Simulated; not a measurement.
**Nb3Si: how well frozen cores do**

Does the method matter for Nb3Si? The same cell, functional and mesh are run with LAPW, all electrons, frozen-core PAW and datasets made for this crystal.

Method: DFT PBE, scalar-relativistic.

**1. The starting structure**

Symmetry: Pm-3m, No. 221, cubic system. The conventional cell has a = 4.220 Å, b = 4.220 Å, c = 4.220 Å, α = 90.00°, β = 90.00°, γ = 90.00°. Nb (site symmetry 4/mmm) has 8 Nb at 2.98 Å and 4 Si at 2.98 Å as nearest neighbours. Around Si (site symmetry m-3m) lie 12 Nb at 2.98 Å.

Coordinates:

```
CELL_PARAMETERS angstrom
4.22000 0.00000 0.00000
0.00000 4.22000 0.00000
0.00000 0.00000 4.22000
ATOMIC_POSITIONS crystal
Nb 0.00000 0.50000 0.50000
Nb 0.50000 0.00000 0.50000
Nb 0.50000 0.50000 0.00000
Si 0.00000 0.00000 0.00000
```

The cell comes from a crystallographic database entry that wasn't checked; take it as a given geometry, which may be far from equilibrium.

Atoms are numbered in the order of the input: Nb1, Nb2, Nb3, Si4.

**2. LAPW, all electrons**

File input.yaml:

```yaml
crystal:
  lattice:
    - [4.22, 0.0, 0.0]
    - [0.0, 4.22, 0.0]
    - [0.0, 0.0, 4.22]
  atoms:
    - { symbol: Nb, position: [0.0, 0.5, 0.5] }
    - { symbol: Nb, position: [0.5, 0.0, 0.5] }
    - { symbol: Nb, position: [0.5, 0.5, 0.0] }
    - { symbol: Si, position: [0.0, 0.0, 0.0] }
kpoints:
  mp_grid: { grid: [8, 8, 8] }
  band_path:
    path:
      - [0.0, 0.0, 0.0]
      - [0.0, 0.5, 0.0]
      - [0.5, 0.5, 0.0]
      - [0.0, 0.0, 0.0]
      - [0.5, 0.5, 0.5]
      - [0.0, 0.5, 0.0]
      - [0.5, 0.5, 0.5]
      - [0.5, 0.5, 0.0]
    npoints: 8
scf:
  occupations: { method: fermi_dirac, width: 0.05 }
hamiltonian:
  xc: pbe
  pseudopotentials: { kind: all_electron, lapw: { basis_error: 0.001 } }
output:
  forces: true
  stress: true
  eigenvalues: true
  populations: true
  dos: { projected: true, de: 0.2, e_range: [-14, 8] }
```

The program printed:

```text
Nb: projections on atomic orbitals take those of the free atom 1s2 2s2 2p6 3s2 3p6 3d10 4s2 4p6 4d4 5s1, of charge +0.00 (hamiltonian.pseudopotentials.projection_atoms)
Si: projections on atomic orbitals take those of the free atom 1s2 2s2 2p6 3s2 3p2, of charge +0.00 (hamiltonian.pseudopotentials.projection_atoms)
LAPW: plane waves up to 7.273 Å⁻¹, error target 1.0e-3 eV per atom; small_component_spin mean_spin; Si in spheres of 1.492 Å, 12 of its electrons in bands, Dirac shells []; Nb in spheres of 1.492 Å, 23 of its electrons in bands, Dirac shells []
Engine: dft
Pseudopotentials: kind: all_electron
Pseudopotential: Nb, LAPW, valence charge 23, Koelling and Harmon's equation, gaussian nucleus
Pseudopotential: Si, LAPW, valence charge 12, Koelling and Harmon's equation, gaussian nucleus
Functional definition: PBE
  parameter kappa = 0.804
  parameter beta = 0.06672455060314922
  exchange = pbe_x(kappa = kappa, mu = beta*pi^2/3)
  correlation = pbe_c(beta = beta)
Crystal: 4 atoms, lattice volume = 75.151 Å³
Basis set: ecut = 201.5099358321496 eV, 461 PW (Γ), exchange–correlation at level 2
Bands: 49, of which v1, the nominal top of the filled ones, is band 41 counted from 1 (40 counted from 0)
Symmetry: 48 space group operations
Space group: Pm-3m (ITA 221), of the structure as read, at distance tolerance 4.2e-5 Å
k-points: 35 of 512
Non-local potential: Nb, projectors of the file, none
Non-local potential: Si, projectors of the file, none
Initial density: superposition of atomic densities (chi_scale 0.1, normalization cell, long waves kept (reshape's long-wave potential 0.00 eV rms))
Initial wavefunctions: plane waves of lowest kinetic energy (no species holds an atomic orbital)
Functional: x = pbe(κ = 0.804, μ = 0.2195149727645171), c = pbe(β = 0.06672455060314922)
iter 1 solved again at ethr=2.04e-3 eV; its pass at ethr=1.00e-1 eV (dr2=1.65e0 eV) is discarded
SCF iter   1: F=—  HF=-319731.866170 eV  |F-HF|=—  |Δ(HF+E_count)|=         —  Δρ=4.30e-2  dr2=1.66e0  ethr=2.04e-3  ⟨swp⟩=2.0  Hψ=11103  notcnv=0
preconditioner: auto → Kerker (q_TF=auto, 2.763 Å⁻¹)  [metal: Δε(μ)=0.013 eV  Ē_g=5.384 eV  σ=0.050 eV  W_gap=0.07  n_scr=26 (ndim 8)  ℏωp=18.7 eV  f_vac=0.000  D(μ)=5.58/eV (n_scr^D=80)]
SCF iter   2: F=—  HF=-319730.067439 eV  |F-HF|=—  |Δ(HF+E_count)|=    1.80e0  Δρ=1.70e-2  dr2=2.43e-1  ethr=2.04e-3  ⟨swp⟩=2.5  Hψ=5546  notcnv=0
SCF iter   3: F=—  HF=-319730.015398 eV  |F-HF|=—  |Δ(HF+E_count)|=         —  Δρ=1.16e-2  dr2=1.21e-1  ethr=3.00e-4  ⟨swp⟩=2.0  Hψ=5328  notcnv=0
the basis was enlarged: its passes take 1.3 MiB over the memory plan, 1 of 1 planned eigensolver slots
SCF iter   4: F=—  HF=-319730.002270 eV  |F-HF|=—  |Δ(HF+E_count)|=   1.31e-2  Δρ=4.25e-3  dr2=2.08e-2  ethr=1.50e-4  ⟨swp⟩=2.0  Hψ=4882  notcnv=0
iter 5 solved again at ethr=2.53e-6 eV; its pass at ethr=2.56e-5 eV (dr2=2.05e-3 eV) is discarded
SCF iter   5: F=—  HF=-319730.002975 eV  |F-HF|=—  |Δ(HF+E_count)|=   7.05e-4  Δρ=1.16e-3  dr2=2.05e-3  ethr=2.53e-6  ⟨swp⟩=2.0  Hψ=8773  notcnv=0
SCF iter   6: F=—  HF=-319730.002727 eV  |F-HF|=—  |Δ(HF+E_count)|=   2.49e-4  Δρ=3.94e-4  dr2=2.57e-4  ethr=2.53e-6  ⟨swp⟩=2.0  Hψ=5254  notcnv=0
SCF iter   7: F=—  HF=-319730.002701 eV  |F-HF|=—  |Δ(HF+E_count)|=   2.56e-5  Δρ=1.23e-4  dr2=3.96e-5  ethr=3.17e-7  ⟨swp⟩=2.0  Hψ=5254  notcnv=0
SCF iter   8: F=—  HF=-319730.002690 eV  |F-HF|=—  |Δ(HF+E_count)|=   1.10e-5  Δρ=3.59e-5  dr2=1.12e-6  ethr=4.89e-8  ⟨swp⟩=2.1  Hψ=5257  notcnv=0
SCF iter   9: F=—  HF=-319730.002690 eV  |F-HF|=—  |Δ(HF+E_count)|=   3.65e-7  Δρ=1.22e-5  dr2=1.14e-7  ethr=1.38e-9  ⟨swp⟩=2.9  Hψ=5299  notcnv=0
SCF iter  10: F=—  HF=-319730.002689 eV  |F-HF|=—  |Δ(HF+E_count)|=   1.56e-7  Δρ=7.05e-6  dr2=7.14e-8  ethr=1.41e-10  ⟨swp⟩=2.9  Hψ=5311  notcnv=0
SCF iter  11: F=-319730.002689 eV  HF=-319730.002689 eV  |F-HF|=1.62e-8  |Δ(HF+E_count)|=   5.44e-8  Δρ=3.06e-6  dr2=1.23e-8  ethr=8.81e-11  ⟨swp⟩=2.0  Hψ=5254  notcnv=0
SCF 1 converged in 11 iterations: F = -319730.002689 eV  dr2 = 1.23e-8
NSCF: frozen V_eff on 57 k-points
SCF converged after 11 iterations
Free energy (F): -319730.002689 eV
Harris-Foulkes:  -319730.002689 eV  (|F-HF|=1.62e-8)
Internal energy: -319729.958988 eV  (E = F + TS)
E sigma→0 (E₀):  -319729.980839 eV
Entropy (-TS):   -0.043701 eV (-10.925 meV/atom)
Fermi energy:    16.566693 eV
--- Per-component energies (eV) ---
  E_band       = -6175.401836
  E_kinetic    = 330514.644780
  E_xc         = -10284.410040
  E_electrostatic = -639960.193729  (all electrons and nuclei)
  E_smearing   = -0.043701  (= −TS)
  E_closure    = 0.000000  (closes the sum)
  E_atoms      = -319693.501253  (free atoms, spherical and without spin; not in F)
  Σ components = -319730.002689   (vs F -319730.002689, Δ=0.00e0)
  Basis errors (estimates in eV, not in F): energy 1.5e-4 per atom: plane waves 1.2e-4 (6.2e-5 summed), levels above the bands 2.2e-37, relativity 4.8e-8, radial functions 2.8e-5, core shells 1.1e-6; eigenvalues (radial functions only) 1.3e-6; not estimated: angular momenta, meshes, grids; target (lapw.basis_error) 1.0e-3; muffin-tin radii Si 1.492 Å, Nb 1.492 Å
--- Forces (eV/Å), atoms counted from 1 ---
  atom   1  Nb     0.00000000     0.00000000    -0.00000000
  atom   2  Nb    -0.00000000    -0.00000000     0.00000000
  atom   3  Nb    -0.00000000    -0.00000000    -0.00000000
  atom   4  Si    -0.00000000    -0.00000000    -0.00000000
  max |Σ_I F_I| component: 3.12e-31 eV/Å
--- Stress (GPa, compression-positive) ---
      -15.438713       0.000000       0.000000
        0.000000     -15.438713       0.000000
        0.000000       0.000000     -15.438713
  P = ⅓ Tr σ = -15.4387 GPa (-154.387 kbar)
--- Band table (eV; the first three rows and the last of 35) ---
  k-point 0: bands = ["-176.1069", "-176.1069", "-176.1069", "-176.1064", "-176.1064", "-176.1064", "-176.0841", "-176.0841", "-176.0841", "-176.0740", "-176.0740", "-176.0740", "-176.0740", "-176.0740", "-176.0740", "-117.4172", "-73.4626", "-73.4626", "-73.4626", "-38.1938", "-38.0036", "-38.0036", "-14.5452", "-14.5452", "-14.5452", "-14.1016", "-14.1016", "-14.1016", "-13.7488", "-13.7488", "-13.7488", "7.5174", "12.2639", "13.8395", "13.8395", "14.1662", "14.1662", "14.1662", "16.2303", "16.2303", "16.2303", "18.0104", "18.0104", "18.0104", "20.0125", "20.0125", "20.0401", "21.1221", "21.7866"]
  k-point 1: bands = ["-176.1069", "-176.1069", "-176.1069", "-176.1064", "-176.1064", "-176.1064", "-176.0841", "-176.0841", "-176.0841", "-176.0740", "-176.0740", "-176.0740", "-176.0740", "-176.0740", "-176.0740", "-117.4172", "-73.4626", "-73.4626", "-73.4626", "-38.1874", "-38.0100", "-38.0035", "-14.5285", "-14.5285", "-14.5205", "-14.1074", "-14.1074", "-14.1042", "-13.7816", "-13.7613", "-13.7613", "7.6507", "12.3961", "13.6027", "14.0118", "14.1632", "14.1632", "14.2350", "16.1093", "16.1093", "16.1285", "17.8543", "18.3803", "18.3803", "19.7623", "20.0222", "20.4437", "20.8583", "21.2288"]
  k-point 2: bands = ["-176.1069", "-176.1069", "-176.1069", "-176.1064", "-176.1064", "-176.1064", "-176.0841", "-176.0841", "-176.0841", "-176.0740", "-176.0740", "-176.0740", "-176.0740", "-176.0740", "-176.0740", "-117.4172", "-73.4626", "-73.4626", "-73.4626", "-38.1697", "-38.0279", "-38.0033", "-14.4830", "-14.4830", "-14.4494", "-14.1263", "-14.1263", "-14.1106", "-13.8718", "-13.7916", "-13.7916", "8.0209", "12.5370", "13.1515", "14.1149", "14.1149", "14.4234", "14.4951", "16.0789", "16.0789", "16.2143", "17.4659", "18.9135", "18.9135", "19.0865", "19.9019", "20.2794", "20.5531", "20.5531"]
  k-point 34: bands = ["-176.1069", "-176.1069", "-176.1069", "-176.1064", "-176.1064", "-176.1064", "-176.0841", "-176.0841", "-176.0841", "-176.0740", "-176.0740", "-176.0740", "-176.0740", "-176.0740", "-176.0740", "-117.4172", "-73.4626", "-73.4626", "-73.4626", "-38.0657", "-38.0657", "-38.0657", "-14.7446", "-14.5286", "-14.5286", "-14.5286", "-13.8392", "-13.8392", "-13.8392", "-13.7243", "-13.7243", "8.7113", "13.6450", "13.6450", "13.6450", "14.6502", "14.6502", "14.6502", "16.5403", "16.5403", "16.5403", "17.8684", "17.8684", "17.8684", "18.1929", "18.7684", "18.7684", "19.3001", "21.1997"]
--- Löwdin populations: 4 sites ---
  site symbol       q [e]
     0     Nb     40.8369
     1     Nb     40.8369
     2     Nb     40.8369
     3     Si     14.3110
  spilling = 0.001302 (of n_electrons = 137.000000)
```

Run time: 34 s. Hardware: 1 thread, shared host.

In short: pressure -15.44 GPa; no gap.

At the corners of the path (eV, zero at the Fermi level):

```tsv
point	band 37	band 38	band 39	band 40	band 41	band 42	band 43
Γ	-2.40	-2.40	-0.34	-0.34	-0.34	1.44	1.44
X	-1.78	-1.04	0.01	0.01	0.28	0.30	1.28
M	-1.15	-1.15	-1.01	0.10	0.10	0.98	1.31
Γ	-2.40	-2.40	-0.34	-0.34	-0.34	1.44	1.44
R	-1.92	-1.92	-0.03	-0.03	-0.03	1.30	1.30
X	-1.78	-1.04	0.01	0.01	0.28	0.30	1.28
R	-1.92	-1.92	-0.03	-0.03	-0.03	1.30	1.30
M	-1.15	-1.15	-1.01	0.10	0.10	0.98	1.31
```

**3. Frozen-core PAW**

Changes to input.yaml since step 2:

```diff
@@ -27,3 +27,3 @@
   xc: pbe
-  pseudopotentials: { kind: all_electron, lapw: { basis_error: 0.001 } }
+  pseudopotentials: { kind: paw }
 output:
@@ -32,3 +32,5 @@
   eigenvalues: true
+  efg: { contact_densities: true }
   populations: true
+  bader: true
   dos: { projected: true, de: 0.2, e_range: [-14, 8] }
```

The program printed:

```text
Nb: output.efg is read without spin–orbit coupling, which moves field gradients at and beside such atoms by some per cent and up to a factor of two; PAW files take it under magnetization.noncollinear and magnetization.spin_orbit
Engine: dft
Pseudopotentials: kind: paw
Pseudopotential: Nb, paw, valence charge 13, recommended cutoff 420 eV (normal)
Pseudopotential: Si, paw, valence charge 4, recommended cutoff 420 eV (normal)
Functional definition: PBE
  parameter kappa = 0.804
  parameter beta = 0.06672455060314922
  exchange = pbe_x(kappa = kappa, mu = beta*pi^2/3)
  correlation = pbe_c(beta = beta)
Crystal: 4 atoms, lattice volume = 75.151 Å³
Basis set: ecut = 420 eV, 1419 PW (Γ), exchange–correlation on 60×60×60 points (8 copies of the dense FFT grid, shifted against one another)
Bands: 26, of which v1, the nominal top of the filled ones, is band 22 counted from 1 (21 counted from 0)
Symmetry: 48 space group operations
Space group: Pm-3m (ITA 221), of the structure as read, at distance tolerance 4.2e-5 Å
k-points: 35 of 512
Non-local potential: Nb, projectors of the file, l = 0: 3, l = 1: 2, l = 2: 2, l = 3: 1
Non-local potential: Si, projectors of the file, l = 0: 2, l = 1: 2, l = 2: 2
PAW form: soft (Blöchl's): semilocal exchange-correlation on the pseudo side does not see the compensation charge
PAW one-centre angular grid: Nb, 590 points (default); XC on 64 Gauss nodes
PAW one-centre angular grid: Si, 110 points (default); XC on 64 Gauss nodes
Initial density: superposition of atomic densities (neutral atoms: chi_scale 0, normalization atom), corrected by the library's trained network
Initial wavefunctions: pseudopotential atomic-orbital guess
Functional: x = pbe(κ = 0.804, μ = 0.2195149727645171), c = pbe(β = 0.06672455060314922)
SCF iter   1: F=—  HF=-14293.244332 eV  |F-HF|=—  |Δ(HF+E_count)|=         —  Δρ=3.82e-3  dr2=2.06e-2  ethr=1.77e-3  ⟨swp⟩=5.4  Hψ=3799  notcnv=0
preconditioner: auto → Kerker (q_TF=auto, 2.486 Å⁻¹)  [metal: Δε(μ)=0.006 eV  Ē_g=4.041 eV  σ=0.050 eV  W_gap=0.03  n_scr=18 (ndim 8)  ℏωp=18.7 eV  f_vac=0.000  D(μ)=5.18/eV (n_scr^D=56)]
SCF iter   2: F=—  HF=-14293.240540 eV  |F-HF|=—  |Δ(HF+E_count)|=   3.79e-3  Δρ=2.16e-3  dr2=7.58e-3  ethr=4.79e-5  ⟨swp⟩=1.3  Hψ=1208  notcnv=0
SCF iter   3: F=—  HF=-14293.238644 eV  |F-HF|=—  |Δ(HF+E_count)|=   1.90e-3  Δρ=3.15e-4  dr2=8.68e-5  ethr=1.76e-5  ⟨swp⟩=2.0  Hψ=1235  notcnv=0
SCF iter   4: F=—  HF=-14293.238605 eV  |F-HF|=—  |Δ(HF+E_count)|=   3.89e-5  Δρ=5.86e-5  dr2=3.39e-6  ethr=2.02e-7  ⟨swp⟩=2.5  Hψ=1487  notcnv=0
SCF iter   5: F=—  HF=-14293.238604 eV  |F-HF|=—  |Δ(HF+E_count)|=   7.18e-7  Δρ=1.45e-5  dr2=1.53e-7  ethr=7.89e-9  ⟨swp⟩=2.1  Hψ=1185  notcnv=0
SCF iter   6: F=-14293.238604 eV  HF=-14293.238604 eV  |F-HF|=5.00e-10  |Δ(HF+E_count)|=   1.76e-8  Δρ=2.02e-6  dr2=2.36e-9  ethr=2.33e-10  ⟨swp⟩=4.9  Hψ=3207  notcnv=0
the search or the solves at the SCF's close seem to have found levels that the self-consistency loop had missed (the run counts 1). By its estimate they hold under 1e-12 electrons; where the run keeps them, the occupations were computed again with them
SCF 1 converged in 6 iterations: F = -14293.238604 eV  dr2 = 2.36e-9
NSCF: frozen V_eff on 57 k-points
SCF converged after 6 iterations
Free energy (F): -14293.238604 eV
Harris-Foulkes:  -14293.238604 eV  (|F-HF|=5.00e-10)
Internal energy: -14293.194915 eV  (E = F + TS)
E sigma→0 (E₀):  -14293.216760 eV
Entropy (-TS):   -0.043689 eV (-10.922 meV/atom)
Fermi energy:    14.692135 eV
--- Per-component energies (eV) ---
  E_band       = -297.750867
  E_kinetic    = 1213.511009
  E_local      = -2570.348146  (includes V_loc(G=0)·N_el)
  E_nonlocal   = 383.106210
  E_hartree    = 840.308945
  E_xc         = -578.063765
  E_vxc        = -680.702102  (∫ρ·V_xc dr)
  E_paw        = -9732.141192  (= ΣΔE_a)
  E_vpaw       = -323.936449  (= ΣTr[D̂ρ^β])
  E_aug_tail   = 0.000033  (compensation charges beyond the density's cutoff)
  E_ewald      = -3849.568009
  E_smearing   = -0.043689  (= −TS)
  E_closure    = -0.000000  (closes the sum)
  Σ components = -14293.238604   (vs F -14293.238604, Δ=0.00e0)
--- Forces (eV/Å), atoms counted from 1 ---
  atom   1  Nb     0.00000000    -0.00000000     0.00000000
  atom   2  Nb     0.00000000    -0.00000000     0.00000000
  atom   3  Nb    -0.00000000     0.00000000     0.00000000
  atom   4  Si    -0.00000000     0.00000000     0.00000000
  max |Σ_I F_I| component: 4.77e-29 eV/Å
--- Stress (GPa, compression-positive) ---
      -15.428305       0.000000       0.000000
       -0.000000     -15.428305       0.000000
       -0.000000       0.000000     -15.428305
  P = ⅓ Tr σ = -15.4283 GPa (-154.283 kbar)
--- PAW observables at the nuclei: V_zz in 10²¹ V/m², potentials from the cell's mean, atoms counted from 1 ---
  atom   1  Nb V_zz =    -7.668336   η = 0.0000   by run symmetry: allowed
            electrostatic potential = -6140.959153 V   contact ρ = 540913.586695 e/Å³
  atom   2  Nb V_zz =    -7.668336   η = 0.0000   by run symmetry: allowed
            electrostatic potential = -6140.959153 V   contact ρ = 540913.586695 e/Å³
  atom   3  Nb V_zz =    -7.668336   η = 0.0000   by run symmetry: allowed
            electrostatic potential = -6140.959153 V   contact ρ = 540913.586695 e/Å³
  atom   4  Si V_zz =    +0.000000   η = 0.0000   by run symmetry: forbidden
            electrostatic potential = -1366.886529 V   contact ρ = 12809.330126 e/Å³
--- Band table (eV; the first three rows and the last of 35) ---
  k-point 0: bands = ["-40.0693", "-39.8790", "-39.8790", "-16.4211", "-16.4211", "-16.4211", "-15.9778", "-15.9778", "-15.9778", "-15.6247", "-15.6247", "-15.6247", "5.6426", "10.3898", "11.9650", "11.9650", "12.2918", "12.2918", "12.2918", "14.3568", "14.3568", "14.3568", "16.1345", "16.1345", "16.1345", "18.1368"]
  k-point 1: bands = ["-40.0629", "-39.8854", "-39.8789", "-16.4043", "-16.4043", "-16.3963", "-15.9836", "-15.9836", "-15.9804", "-15.6575", "-15.6372", "-15.6372", "5.7760", "10.5220", "11.7284", "12.1373", "12.2888", "12.2888", "12.3606", "14.2355", "14.2355", "14.2546", "15.9784", "16.5046", "16.5046", "17.8866"]
  k-point 2: bands = ["-40.0451", "-39.9033", "-39.8787", "-16.3589", "-16.3589", "-16.3253", "-16.0025", "-16.0025", "-15.9868", "-15.7476", "-15.6675", "-15.6675", "6.1463", "10.6630", "11.2774", "12.2407", "12.2407", "12.5490", "12.6206", "14.2048", "14.2048", "14.3398", "15.5903", "17.0381", "17.0381", "17.2112"]
  k-point 34: bands = ["-39.9411", "-39.9411", "-39.9411", "-16.6199", "-16.4047", "-16.4047", "-16.4047", "-15.7155", "-15.7155", "-15.7155", "-15.6000", "-15.6000", "6.8371", "11.7706", "11.7706", "11.7706", "12.7768", "12.7768", "12.7768", "14.6651", "14.6651", "14.6651", "15.9926", "15.9926", "15.9926", "16.3199"]
--- Löwdin populations: 4 sites ---
  site symbol       q [e]
     0     Nb     12.8375
     1     Nb     12.8375
     2     Nb     12.8375
     3     Si      4.2867
  spilling = 0.004672 (of n_electrons = 43.000000)
--- Bader charges: 4 sites ---
  site symbol  charge [e]  shift [e]
     0     Nb      0.3708     0.0000
     1     Nb      0.3708     0.0000
     2     Nb      0.3708     0.0000
     3     Si     -1.1125     0.0000
  estimated error of the sums over rays = 4.0e-4 e
```

Run time: 19 s. Hardware: 1 thread, shared host.

Result: pressure -15.43 GPa; no gap; Vzz Nb1 -7.67 (η = 0.00), Si4 0 (by symmetry or below 0.004) (10²¹ V/m²).

```tsv
atom	Bader charge (e)	basin volume (Å³)
Nb1	+0.37	18.04
Si4	-1.11	21.02
```

**4. Datasets made for this crystal**

Changes to input.yaml since step 3:

```diff
@@ -27,3 +27,3 @@
   xc: pbe
-  pseudopotentials: { kind: paw }
+  pseudopotentials: { kind: all_electron, datasets: crystal }
 output:
@@ -33,4 +33 @@
   efg: { contact_densities: true }
-  populations: true
-  bader: true
-  dos: { projected: true, de: 0.2, e_range: [-14, 8] }
```

The program printed, shortened:

```text
[...]
band count auto-derived: 35 (N_el = 43.0; filled up to band 22; 26 by the electrons, moments and atoms)
Nb: output.efg is read without spin–orbit coupling, which moves field gradients at and beside such atoms by some per cent and up to a factor of two; PAW files take it under magnetization.noncollinear and magnetization.spin_orbit
[...]
Pseudopotentials: kind: all_electron
Pseudopotential: Nb, paw, valence charge 13, recommended cutoff 240 eV (normal), Koelling and Harmon's equation, gaussian nucleus
Pseudopotential: Si, paw, valence charge 4, recommended cutoff 240 eV (normal), Koelling and Harmon's equation, gaussian nucleus
Functional definition: PBE
[...]
Crystal: 4 atoms, lattice volume = 75.151 Å³
Basis set: ecut = 240 eV, 619 PW (Γ), exchange–correlation on 48×48×48 points (8 copies of the dense FFT grid, shifted against one another)
[...]
--- Stress (GPa, compression-positive) ---
      -15.435802       0.000000       0.000000
       -0.000000     -15.435802       0.000000
        0.000000       0.000000     -15.435802
  P = ⅓ Tr σ = -15.4358 GPa (-154.358 kbar)
--- PAW observables at the nuclei: V_zz in 10²¹ V/m², potentials from the cell's mean, atoms counted from 1 ---
  atom   1  Nb V_zz =    -7.784163   η = -0.0000   by run symmetry: allowed
            electrostatic potential = -6141.060266 V   contact ρ = 540973.671314 e/Å³
  atom   2  Nb V_zz =    -7.784163   η = 0.0000   by run symmetry: allowed
            electrostatic potential = -6141.060266 V   contact ρ = 540973.671324 e/Å³
  atom   3  Nb V_zz =    -7.784163   η = 0.0000   by run symmetry: allowed
            electrostatic potential = -6141.060266 V   contact ρ = 540973.671316 e/Å³
  atom   4  Si V_zz =    +0.000000   η = 0.0000   by run symmetry: forbidden
            electrostatic potential = -1366.868399 V   contact ρ = 12818.297956 e/Å³
--- Band table (eV; the first three rows and the last of 35) ---
[...]
```

Wall time 21 s (1 thread, shared host).

This run gives: pressure -15.44 GPa; no gap; Vzz Nb1 -7.78 (η = 0.00), Si4 0 (by symmetry or below 0.004) (10²¹ V/m²).

```tsv
atom	contact density (e/Å³)
Nb1	540973.7
Si4	12818.3
```

**5. Comparison**

| method | pressure (GPa) | Vzz Nb1 (10²¹ V/m²) | SCF cycles, all passes |
| --- | --- | --- | --- |
| LAPW | -15.44 | – | 11 |
| PAW | -15.43 | -7.67 | 6 |
| crystal datasets | -15.44 | -7.78 | 9 |

**6. Results**

| quantity | value |
| --- | --- |
| pressure | LAPW -15.44, PAW -15.43, crystal datasets -15.44 GPa |
| gap (LAPW) | none |
| Bader charges (PAW) | Nb1 +0.37, Si4 -1.11 e |

At this geometry the cell is under tension of 15.4 GPa, so it would shrink if let go. The count of 81 electrons in bands leaves a band partly filled, so there is no gap. Within 0.3 eV of the Fermi level the largest projected share is Nb 4d (88 %). The projection holds only the free atom's occupied shells (Nb 5s, Nb 4d, Si 3s, Si 3p in this range). The field gradient at Nb1, the largest by crystal datasets, is -7.67 by PAW and -7.78 by crystal datasets (10²¹ V/m²), within 5 %. Spin–orbit coupling is left out, which moves gradients at and beside heavy atoms by some per cent and at worst by a factor of two. PAW lies +0.01 GPa from LAPW in pressure. The price, with the outputs that each input asks for: 34 s for LAPW against 19 s for PAW, about 1.7 to one.
